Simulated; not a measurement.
A relaxation computed with an electronic-structure code, from input to last step.

```yaml
crystal:
  lattice:
    - [3.3845767114, 0.0, 0.0]
    - [-1.6922883557, 2.9311294131, 0.0]
    - [0.0, 0.0, 8.9021668129]
  atoms:
    - { symbol: Nb, position: [0.6666666667, 0.3333333333, 0.5] }
    - { symbol: In, position: [0.3333333333, 0.6666666667, 0.0] }
    - { symbol: S, position: [0.3333333333, 0.6666666667, 0.6760940075] }
    - { symbol: S, position: [0.3333333333, 0.6666666667, 0.3239059925] }
basis:
  ecutwfc: 500
kpoints:
  mp_grid: { grid: [15, 15, 6] }
hamiltonian:
  xc: r2scan
scf:
  occupations: { method: gaussian, width: 0.1 }
output:
  forces: true
  stress: true
  eigenvalues: true
relax:
  adjacent_minimum: "off"
  f_tol: 0.01
  max_steps: 30
  cell: { stress_tol: 0.1, fix: [volume] }
```

```bash
dft run input.yaml --threads 1 --pin off --max-ram 2560MiB --backend cpu --events-out ev --progress --plain --runs-dir out
```

Computed with DFT r2SCAN, scalar-relativistic, plane waves, PAW.

The volume is held at 1.06 times that of the relaxed cell.

Of 5 frames 4 are shown, positions in Å and forces in eV/Å; the SCF threshold varies from step to step. Steps run on the plane waves of an earlier cell, with a Pulay correction in the pressure. The basis is chosen afresh for the last frame, the zero of the energies, and at times for earlier ones too; energy and pressure step there, also at an unchanged geometry.

```xyz
4
Lattice="3.3846 0.0000 0.0000 -1.6923 2.9311 0.0000 0.0000 0.0000 8.9022" Properties=species:S:1:pos:R:3:forces:R:3 pbc="T T T" step=1 free_energy_over_end_meV_per_atom=2.31 pressure_GPa=-3.91
Nb    1.6923    0.9770    4.4511    0.0000    0.0000    0.0000
In    0.0000    1.9541    0.0000    0.0000    0.0000    0.0000
S     0.0000    1.9541    6.0187    0.0000    0.0000   -0.3601
S     0.0000    1.9541    2.8835    0.0000    0.0000    0.3601
4
Lattice="3.3882 0.0000 0.0000 -1.6941 2.9343 0.0000 0.0000 0.0000 8.8830" Properties=species:S:1:pos:R:3:forces:R:3 pbc="T T T" step=2 free_energy_over_end_meV_per_atom=1.02 pressure_GPa=-2.29
Nb    1.6941    0.9781    4.4415    0.0000    0.0000    0.0000
In    0.0000    1.9562    0.0000    0.0000    0.0000    0.0000
S     0.0000    1.9562    5.9705    0.0000    0.0000    0.2034
S     0.0000    1.9562    2.9125    0.0000    0.0000   -0.2034
4
Lattice="3.3759 0.0000 0.0000 -1.6879 2.9236 0.0000 0.0000 0.0000 8.9480" Properties=species:S:1:pos:R:3:forces:R:3 pbc="T T T" step=3 free_energy_over_end_meV_per_atom=0.03 pressure_GPa=-2.71
Nb    1.6879    0.9745    4.4740    0.0000    0.0000    0.0000
In    0.0000    1.9491    0.0000    0.0000    0.0000    0.0000
S     0.0000    1.9491    6.0226    0.0000    0.0000   -0.0020
S     0.0000    1.9491    2.9254    0.0000    0.0000    0.0020
4
Lattice="3.3785 0.0000 0.0000 -1.6892 2.9258 0.0000 0.0000 0.0000 8.9344" Properties=species:S:1:pos:R:3:forces:R:3 pbc="T T T" step=5 free_energy_over_end_meV_per_atom=0.00 pressure_GPa=-2.74
Nb    1.6892    0.9753    4.4672    0.0000    0.0000    0.0000
In    0.0000    1.9506    0.0000    0.0000    0.0000    0.0000
S     0.0000    1.9506    6.0142    0.0000    0.0000    0.0004
S     0.0000    1.9506    2.9202    0.0000    0.0000   -0.0004
```

The run took 4.3 min on 1 thread of Arm Neoverse V1 (shared host), peak memory 0.65 GiB.